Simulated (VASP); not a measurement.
Write the native input for VASP 6.6.1 that does the following.

```yaml
Task: single point
Functional: PBE
Potentials_or_basis: VASP PAW PBE potentials, release 64 (Sc_sv, Al)
Cutoff: 520 eV
k_mesh: 6 × 6 × 6
Occupations: gaussian, width 0.1 eV
Spin: no spin polarisation
Dipole_correction: no
Further_INCAR_settings: ALGO = Normal; EDIFF = 1e-06; NBANDS = 14
```

The structure of ScAl lies in POSCAR:

```
ScAl
1.0
    3.3703489700      0.0000000000      0.0000000000
    0.0000000000      3.3703489700      0.0000000000
    0.0000000000      0.0000000000      3.3703489700
Sc Al
1 1
Direct
    0.5000000000      0.5000000000      0.5000000000
    0.0000000000      0.0000000000      0.0000000000
```

The cell comes from a database or a generator and needn't be the stable form of this composition.

These files were run (other wordings do the same):

INCAR

```
SYSTEM = ScAl
ALGO = Normal
EDIFF = 1E-6
ENCUT = 520
GGA = PE
ISIF = 2
ISMEAR = 0
LASPH = .TRUE.
LCHARG = .TRUE.
LELF = .TRUE.
LREAL = .FALSE.
LVHAR = .TRUE.
LWAVE = .FALSE.
NBANDS = 14
NELM = 100
PREC = Accurate
SIGMA = 0.1
```

KPOINTS

```
k-points
0
G
  6 6 6
  0 0 0
```

Potentials or basis: VASP PAW PBE potentials, release 64 (Sc_sv, Al).

Command:

```sh
$ cat potpaw_PBE.64/Sc_sv/POTCAR potpaw_PBE.64/Al/POTCAR > POTCAR
$ mpirun -np 1 vasp_std > vasp.out
```

Results of the run:

The pressure is 0.7 GPa and the band gap on the k mesh is none (metal or under the smearing width).

It took 5.8 s on 1 thread of Intel(R) Xeon(R) 6975P-C (Granite Rapids), with other jobs on the host, peak memory 0.16 GiB.
